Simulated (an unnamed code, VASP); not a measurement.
# BaO2 in VASP and in the unnamed code

```
Ba O
1.0
    -1.86200    1.86200    3.32011
     1.86200   -1.86200    3.32011
     1.86200    1.86200   -3.32011
Ba O
1 2
Direct
  0.00000 0.00000 0.00000
  0.60930 0.60930 0.00000
  0.39070 0.39070 0.00000
```

Change from the starting cell: volume scaled by 0.94.

Alike in both runs: task single point; functional PBE; k mesh 10 × 10 × 10; occupations fermi-dirac, width 0.05 eV; no spin polarisation.

```csv
,VASP,unnamed code
version,VASP 6.6.1,unnamed code
potentials or method,"VASP PAW PBE potentials, release 64 (Ba_sv, O)",unnamed-code PAW
plane-wave cutoff (eV),520,420
valence electrons in the cell,22,22
```

VASP gave:

| Property | Result |
| --- | --- |
| gap on the k mesh at the Fermi level (eV) | 2.04 |
| least direct gap on the mesh (eV) | 2.04 |
| pressure (GPa) | 12.3 |
| largest component of the traceless stress (GPa) | 2.97 |
| rms of the force components (eV/Å) | 0.426 |

Q: What did the unnamed code give for the same quantities?

A: gap on the k mesh at the Fermi level (eV): 2.16; least direct gap on the mesh (eV): 2.16; pressure (GPa): 9.5; largest component of the traceless stress (GPa): 2.24; rms of the force components (eV/Å): 0.308.

Atom by atom the forces differ by 0.118 eV/Å (rms over components). The functional is the same, so the differences come from potentials, cutoffs and numerics.

Caveats: spin-orbit coupling is left out, which moves the levels of the heavy elements; the pressure holds a Pulay correction of +0.5 GPa for the finite cutoff (unnamed code). A k mesh can miss the band edges.

Time and hardware:

|  | VASP | unnamed code |
| --- | --- | --- |
| wall time | not given | 3 s |
| run on | 1 core | 2 threads |
| processor | Intel Xeon Platinum 8488C (Sapphire Rapids) | Arm Neoverse V1 |
| launch command | `mpirun -np 1 vasp_std > vasp.out` | `dft run input.yaml --threads 2 --pin off --max-ram 5120MiB --backend cpu --events-out ev --progress --plain --runs-dir out` |

Each run was timed once on a shared host, so it is rough. A run may also have computed things that aren't shown. The unnamed code was a development build.
